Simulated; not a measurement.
# How far is PAW off for LuN?

```
Lu N
1.0
     0.00000    2.36198    2.36198
     2.36198    0.00000    2.36198
     2.36198    2.36198    0.00000
Lu N
1 1
Direct
  0.00000 0.00000 0.00000
  0.50000 0.50000 0.50000
```

Atom numbers follow the list: Lu1, N2.

Conventional cell: a = 4.724 Å, b = 4.724 Å, c = 4.724 Å, α = 90.00°, β = 90.00°, γ = 90.00°. Lu (atom 1) is surrounded by 6 N at 2.36 Å. N (atom 2) is surrounded by 6 Lu at 2.36 Å.

Structure from Materials Project entry mp-1102 (possibly hypothetical), not relaxed further.

Spin–orbit coupling is left out, though it moves levels of the heavy atoms by tenths of an eV or more.

All numbers are computed: DFT, PBEsol, PAW with the program's default frozen-core files, scalar-relativistic; DFT, PBEsol, all-electron PAW with datasets made for the crystal, scalar-relativistic; DFT, PBEsol, all-electron LAPW, scalar-relativistic.

For PAW: a Γ-centred 12×12×12 k mesh, Fermi–Dirac smearing of 0.05 eV, cutoff 420 eV, no spin polarisation; the PAW files were made with PBE, and the program remakes their frozen cores for this functional. The crystal-made all-electron datasets (AE datasets) take a cutoff of 360 eV at this cell. LAPW targets a basis error of 0.5 meV/atom. The runs share mesh, smearing and spin set-up. Plane-wave (PAW) pressures include the program's estimate of the Pulay term.

Stress and pressure are positive in compression.

Levels count from the Fermi level.

```
                      quantity     PAW  AE datasets    LAPW
                pressure (GPa)   -2.54        -2.55   -2.54
highest filled level at U (eV)  -1.561       -1.561  -1.561
  lowest empty level at U (eV)   2.486        2.486   2.486
highest filled level at Γ (eV)  -3.068       -3.078  -3.079
  lowest empty level at Γ (eV)   0.130        0.130   0.130
highest filled level at L (eV)  -2.785       -2.783  -2.783
  lowest empty level at L (eV)   6.106        6.109   6.109
```

PAW's pressure differs from the LAPW value by about 0.01 GPa or less.

Time and hardware: 3 timed runs behind this (inputs of 2 atoms) needed 14 to 29 s of wall time each, on one thread of Arm Neoverse V1. Launch command: `dft run input.yaml --threads 1 --pin off --max-ram 2048MiB --backend cpu --events-out ev --progress --plain --runs-dir out`. The hosts were shared with other jobs. The program was a development build.
